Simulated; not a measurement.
## How much do the gradients of SiC with Mn replacing Si depend on the method?

Cell: a supercell of SiC (space group P6_3mc) built from an entry of the Crystallography Open Database (COD), with the ions relaxed around the defect (PBE).

```yaml
crystal:
  lattice:
    - [6.19000, 0.00000, 0.00000]
    - [-3.09500, 5.36070, 0.00000]
    - [0.00000, 0.00000, 15.17000]
  atoms:
    - { symbol: Si, position: [0.99981, 0.99903, 0.12444] }
    - { symbol: Si, position: [0.99980, 0.50101, 0.12445] }
    - { symbol: Si, position: [0.50051, 0.00037, 0.12558] }
    - { symbol: Si, position: [0.50190, 0.50105, 0.12449] }
    - { symbol: Si, position: [0.00045, 0.00036, 0.62570] }
    - { symbol: Si, position: [0.00045, 0.50029, 0.62570] }
    - { symbol: Si, position: [0.50041, 0.00031, 0.62316] }
    - { symbol: Si, position: [0.50037, 0.50028, 0.62569] }
    - { symbol: Si, position: [0.16713, 0.33367, 0.29137] }
    - { symbol: Si, position: [0.16765, 0.83393, 0.29206] }
    - { symbol: Si, position: [0.66687, 0.33314, 0.29206] }
    - { symbol: Si, position: [0.66687, 0.83393, 0.29206] }
    - { symbol: Si, position: [0.33280, 0.16790, 0.79192] }
    - { symbol: Si, position: [0.33280, 0.66510, 0.79192] }
    - { symbol: Si, position: [0.83558, 0.16789, 0.79190] }
    - { symbol: Si, position: [0.83375, 0.66698, 0.79305] }
    - { symbol: Mn, position: [0.16730, 0.33379, 0.95437] }
    - { symbol: Si, position: [0.16491, 0.83256, 0.95969] }
    - { symbol: Si, position: [0.66822, 0.33581, 0.95968] }
    - { symbol: Si, position: [0.66822, 0.83262, 0.95968] }
    - { symbol: Si, position: [0.33362, 0.16714, 0.45799] }
    - { symbol: Si, position: [0.33362, 0.66668, 0.45798] }
    - { symbol: Si, position: [0.83409, 0.16714, 0.45799] }
    - { symbol: Si, position: [0.83378, 0.66699, 0.45824] }
    - { symbol: C, position: [0.99335, 0.98614, 0.00275] }
    - { symbol: C, position: [0.99331, 0.50744, 0.00276] }
    - { symbol: C, position: [0.50044, 0.00032, 0.00051] }
    - { symbol: C, position: [0.51479, 0.50749, 0.00279] }
    - { symbol: C, position: [0.00036, 0.00016, 0.49985] }
    - { symbol: C, position: [0.00036, 0.50040, 0.49985] }
    - { symbol: C, position: [0.50044, 0.00032, 0.49815] }
    - { symbol: C, position: [0.50060, 0.50040, 0.49984] }
    - { symbol: C, position: [0.16717, 0.33370, 0.16761] }
    - { symbol: C, position: [0.16824, 0.83423, 0.16874] }
    - { symbol: C, position: [0.66661, 0.33259, 0.16875] }
    - { symbol: C, position: [0.66662, 0.83424, 0.16875] }
    - { symbol: C, position: [0.33551, 0.16523, 0.66505] }
    - { symbol: C, position: [0.33551, 0.67047, 0.66505] }
    - { symbol: C, position: [0.83025, 0.16522, 0.66504] }
    - { symbol: C, position: [0.83375, 0.66697, 0.66689] }
    - { symbol: C, position: [0.16704, 0.33361, 0.82125] }
    - { symbol: C, position: [0.16740, 0.83380, 0.83304] }
    - { symbol: C, position: [0.66691, 0.33332, 0.83304] }
    - { symbol: C, position: [0.66691, 0.83380, 0.83304] }
    - { symbol: C, position: [0.33347, 0.16732, 0.33404] }
    - { symbol: C, position: [0.33347, 0.66636, 0.33405] }
    - { symbol: C, position: [0.83444, 0.16732, 0.33405] }
    - { symbol: C, position: [0.83379, 0.66700, 0.33396] }
```

Sites (sets of like atoms) are named by element and the number of their first atom in this list.

First run. Level of theory: DFT, PBE, plane waves and PAW, scalar-relativistic, collinear spin, 420 eV cutoff, Γ-centred 4×4×2 k-points, Fermi–Dirac smearing 0.01 eV, cell charge -2. Start moments as typed (μB): 5 on each Mn, none on the rest.

| site | atom | V_zz (10²¹ V/m²) | η | m (μB) |
| --- | --- | --- | --- | --- |
| Si1 | 1 | -2.05 | 0.03 | 0.01 |
| Si4 | 4 | -2.04 | 0.02 | 0.01 |
| Si9 | 9 | -1.04 | 0.00 | 0.00 |
| Si10 | 10 | -0.97 | 0.12 | 0.00 |
| Si13 | 13 | -2.01 | 0.80 | 0.01 |
| Si16 | 16 | 1.33 | 0.00 | 0.00 |
| Mn | 17 | -2.92 | 0.01 | 3.02 |
| Si18 | 18 | 1.43 | 0.35 | 0.01 |
| Si19 | 19 | 1.43 | 0.36 | 0.01 |
| C25 | 25 | -0.88 | 0.37 | 0.00 |
| C27 | 27 | 0.37 | 0.01 | 0.00 |
| C28 | 28 | -0.88 | 0.37 | 0.00 |
| C37 | 37 | -0.31 | 0.48 | 0.01 |
| C41 | 41 | -1.27 | 0.00 | 0.01 |

Second run. The same atoms and settings, except that a Hubbard term is added (U = 3.9 eV on Mn d).

**Question.** What does the second run give?

**Answer.** 

```csv
site,atom,V_zz,η,change of V_zz,m (μB)
Si1,1,-2.26,0.04,-0.21,0.01
Si4,4,-2.26,0.04,-0.22,0.01
Si9,9,-1.12,0.00,-0.08,0.00
Si10,10,-1.10,0.13,-0.13,0.00
Si13,13,-2.22,0.78,-0.21,0.01
Si16,16,1.40,0.00,+0.07,0.00
Mn,17,-1.78,0.00,+1.14,3.50
Si18,18,1.80,0.08,+0.37,0.01
Si19,19,1.79,0.09,+0.36,0.01
C25,25,-1.27,0.37,-0.39,-0.04
C27,27,0.46,0.00,+0.09,0.00
C28,28,-1.27,0.37,-0.39,-0.04
C37,37,-0.38,0.45,-0.07,0.01
C41,41,-1.55,0.00,-0.28,-0.02
```

The largest change of V_zz is on Mn, from -2.92 to -1.78. In per cent, |V_zz| changes by +10 to +11 on Si, -39 on Mn (all sites that start above 2). Where |V_zz| stays above 0.1, η moves most on Si19, from 0.36 to 0.09. The table leaves out 19 of the 33 sites, with |V_zz| up to 0.70; their tensors move by 0.07 at most along any direction. The statements above cover all sites. The absolute magnetisation of the cell goes from 4.6 to 5.1 μB.

The defect repeats with the cell of 48 atoms, so it feels its images: sites between two images don't show the values beside a lone defect, and zeros or small values of η there can come from the images' arrangement. C and Si carry a gradient in the pure host already, so the values there aren't the defect's effect alone. A uniform background compensates the cell's charge. The defect cell has no gap above 0.1 eV on its mesh, so the values can hang on the smearing and the k-mesh.
For the first run: The centre was started off its lattice site, so that it could distort.

Of two timed runs behind this (inputs of 48 atoms), the shorter needed 1.9 min of wall time and the longer 4.6 min, on 4 threads of Intel Xeon 6975P-C (Granite Rapids). Launch command: `dft run input.yaml --threads 4 --pin off --max-ram 10240MiB --backend cpu --events-out ev --progress --plain --runs-dir out`. The machines were shared with other jobs. The program was a development build.
